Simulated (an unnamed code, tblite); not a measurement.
K$_{2}$MgH$_{4}$: GFN2-xTB, run from Python

These are simulated results from tblite 0.8.0, not measurements. The cell began as a measured structure and was relaxed with r2SCAN in plane waves (unnamed code). All runs are without spin polarisation.

Space group I4/mmm (No. 139), tetragonal; conventional cell a = 4.011 Å, c = 13.533 Å, 15.55 Å³ an atom. K is surrounded by 9 H at 2.80–2.84 Å; Mg is surrounded by 6 H at 2.00–2.01 Å; H is surrounded by 1 Mg at 2.00 Å and 5 K at 2.82–2.84 Å; H is surrounded by 2 Mg at 2.01 Å and 4 K at 2.80 Å.

tblite solves periodic systems at the zone centre alone, so the script builds a cluster of 3×3×1 conventional cells (126 atoms), which folds in a coarse mesh of k points.

Input script:

```python
import json
from ase import Atoms
from ase.build import make_supercell
from ase.units import Bohr, GPa, Hartree
from tblite.interface import Calculator

atoms = Atoms(['K', 'K', 'Mg', 'H', 'H', 'H', 'H'],
              cell=[[-2.0055784, 2.0055784, 6.76627795], [2.0055784, -2.0055784, 6.76627795], [2.0055784, 2.0055784, -6.76627795]],
              scaled_positions=[[0.355908768, 0.355908768, 0.0], [0.644091232, 0.644091232, 0.0], [0.0, 0.0, 0.0], [0.147786755, 0.147786755, 0.0], [0.852213245, 0.852213245, 0.0], [0.5, 0.0, 0.5], [0.0, 0.5, 0.5]],
              pbc=True)
cluster = make_supercell(atoms, [[0, 3, 3], [3, 0, 3], [1, 1, 0]])
calc = Calculator('GFN2-xTB', cluster.numbers, cluster.positions / Bohr, lattice=cluster.cell[:] / Bohr, periodic=cluster.pbc)
calc.set('temperature', 0.02 / Hartree)
calc.set('max-iter', 150)
res = calc.singlepoint()
levels = res.get('orbital-energies') * Hartree
nv = round(res.get('orbital-occupations').sum() / 2)
cells = len(cluster) // len(atoms)
out = {'energy_per_cell': res.get('energy') * Hartree / cells, 'homo': levels[nv - 1], 'lumo': levels[nv],
       'stress': (-res.get('virial') * Hartree / cluster.get_volume() / GPa).tolist(), 'charges': res.get('charges')[:len(atoms)].tolist(), 'electrons': 2 * nv / cells}
json.dump(out, open('results.json', 'w'))
for key, value in out.items():
    print(key, value)
```

Command: `python run.py`.

The log:

```
------------------------------------------------------------
  cycle        total energy    energy error   density error
------------------------------------------------------------
      1     -43.94123968596  -4.4146658E+01   4.0753309E-01
      2     -32.68583928622   1.1255400E+01   8.2819355E-01
      3     -52.62806830622  -1.9942229E+01   3.9118049E-01
      4     -49.23464091993   3.3934274E+00   4.0201717E-01
      5     -53.65416316951  -4.4195222E+00   3.4250976E-01
      6     -53.83629904355  -1.8213587E-01   2.2952610E-01
      7     -53.55574242135   2.8055662E-01   2.1883313E-01
      8     -54.35463774975  -7.9889533E-01   8.5700746E-02
      9     -54.42756512364  -7.2927374E-02   2.7669374E-02
     10     -54.42836851145  -8.0338781E-04   1.7988180E-02
     11     -54.42700514980   1.3633616E-03   2.1884244E-02
     12     -54.42884325427  -1.8381045E-03   2.2621443E-02
     13     -54.42940621892  -5.6296465E-04   2.0243226E-02
     14     -54.42953773310  -1.3151418E-04   1.7674458E-02
     15     -54.43048897289  -9.5123979E-04   3.2163012E-03
     16     -54.43033649403   1.5247887E-04   5.5180919E-03
     17     -54.43042597379  -8.9479767E-05   4.3307902E-03
     18     -54.43051571483  -8.9741033E-05   1.5051477E-03
     19     -54.43051073715   4.9776805E-06   1.7556774E-03
     20     -54.43049114178   1.9595369E-05   2.4104272E-03
     21     -54.43048946349   1.6782839E-06   2.3233245E-03
     22     -54.43050530574  -1.5842251E-05   1.5658089E-03
     23     -54.43051914162  -1.3835875E-05   1.0433816E-03
     24     -54.43052700257  -7.8609510E-06   7.4055099E-04
     25     -54.43053039095  -3.3883754E-06   6.5641090E-04
     26     -54.43053188723  -1.4962861E-06   5.3748985E-04
     27     -54.43053342768  -1.5404487E-06   3.0126345E-04
     28     -54.43053437772  -9.5004029E-07   2.9515491E-04
     29     -54.43053672705  -2.3493314E-06   1.7889073E-04
     30     -54.43053717663  -4.4957889E-07   2.9508872E-04
     31     -54.43053718705  -1.0418411E-08   2.8091333E-04
     32     -54.43053763475  -4.4770132E-07   1.6233115E-04
     33     -54.43053774087  -1.0611871E-07   1.2426731E-04
     34     -54.43053771600   2.4866324E-08   1.3297224E-04
     35     -54.43053772071  -4.7061164E-09   1.2761722E-04
     36     -54.43053782998  -1.0927403E-07   7.7007760E-05
     37     -54.43053787301  -4.3025480E-08   4.5194781E-05
     38     -54.43053788668  -1.3666970E-08   2.8571675E-05
     39     -54.43053788595   7.2309803E-10   3.0001882E-05
     40     -54.43053789186  -5.9106711E-09   2.1877086E-05
     41     -54.43053789385  -1.9829542E-09   1.4059719E-05
------------------------------------------------------------

energy_per_cell -82.2850210079667
homo -12.022572054929762
lumo -9.622668233400802
stress [[-2.8806100371776564, 4.698757641425343e-06, -1.4424726361455645e-07], [4.698757641445168e-06, -2.8806100371777044, -1.442446657501786e-07], [-1.442472635821729e-07, -1.4424466568488904e-07, -2.1280337190612584]]
charges [0.6082443890975084, 0.6082425804514354, 0.10119544137899672, -0.39214200394416987, -0.3921415631007994, -0.26669333311830656, -0.26669333346254853]
electrons 8.0
```

The cycle table is in hartree for the whole cluster, and the lines after it are in eV (the energy for one cell). The printed stress is in GPa and positive in compression, and the pressure is its mean diagonal.

GFN2-xTB gives a gap of 2.40 eV. On the same cell, plane-wave PBE (unnamed code, 10×10×10 k points and the special points) gives a gap of 3.50 eV and r2SCAN a gap of 4.03 eV; on shared hosts these took about 12 and 28 core-seconds on the 7-atom cell. Semilocal gaps usually lie below measured ones. xTB was fitted to molecules, so gaps, charges and pressures of solids can be far off, and the gap also depends on the size of the cluster.

The pressure on this cell is -2.6 GPa (positive in compression).

xTB was fitted mostly to molecules, and a small cluster samples few k points, so gaps, pressures and kinks along a curve can be far from a solid's.
